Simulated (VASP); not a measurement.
Write the native input for VASP 6.6.1 that does the following.

| Item | Value |
| --- | --- |
| Task | single point |
| Functional | PBEsol |
| Potentials or basis | VASP PAW PBE potentials, release 64 (Ag, I) |
| Cutoff | 520 eV |
| k mesh | 6 × 6 × 4 |
| Occupations | gaussian, width 0.05 eV |
| Spin | no spin polarisation |
| Dipole correction | no |
| Further INCAR settings | ALGO = Fast; EDIFF = 1e-06; NBANDS = 26 |

The structure of AgI lies in POSCAR:

```
AgI
1.0
    4.3596030368      0.0000000000      0.0000000000
    0.0000000000      4.3596030368      0.0000000000
    0.0000000000      0.0000000000      6.9776711550
Ag I
2 2
Direct
    0.0000000000      0.0000000000      0.0000000000
    0.5000000000      0.5000000000      0.0000000000
    0.0000000000      0.5000000000      0.7208167600
    0.5000000000      0.0000000000      0.2791832400
```

Measurements of this composition are mostly on another form, of space group No. 229.

The cell isn't the ideal one: strain -0.025 along x and y, +0.050 along z, atoms carried along.

One way to write it, as run:

INCAR

```
PREC     = Accurate       # precision mode
ENCUT    = 520            # plane-wave cutoff, eV
EDIFF    = 1E-6           # SCF threshold, eV
ISMEAR   = 0              # smearing method
SIGMA    = 0.05           # smearing width, eV
LREAL    = False          # projectors in reciprocal space
LASPH    = True           # aspherical terms in the spheres
NELM     = 100            # most SCF steps
ALGO     = Fast           # electronic algorithm
ISIF     = 2              # what is computed and relaxed
LWAVE    = False          # write WAVECAR
LCHARG   = True           # write CHGCAR
GGA      = PS             # functional
LELF     = True           # ELF
LVHAR    = True         
NBANDS   = 26             # bands
```

KPOINTS

```
regular mesh
0
Gamma
  6 6 4
```

Potentials or basis: VASP PAW PBE potentials, release 64 (Ag, I).

Launch:

```bash
$ cat potpaw_PBE.64/Ag/POTCAR potpaw_PBE.64/I/POTCAR > POTCAR
$ mpirun -np 1 vasp_std > vasp.out
```

It gave:

```json
{
  "Pressure": "-2.2 GPa",
  "Largest force": "0.515 eV/Å",
  "Band gap on the k mesh": "1.31 eV, direct"
}
```

Caveat: the PAW data sets were made with another functional, which shifts forces and pressure a little; spin-orbit coupling is left out, which moves the levels of the heavy elements; this functional lacks dispersion, which binds the layers, so the pressure and a relaxed spacing across them are unreliable.

It took 48 s on 1 thread of AMD EPYC 9R45 96-Core Processor (Zen 5), with other jobs on the host, peak memory 0.25 GiB.
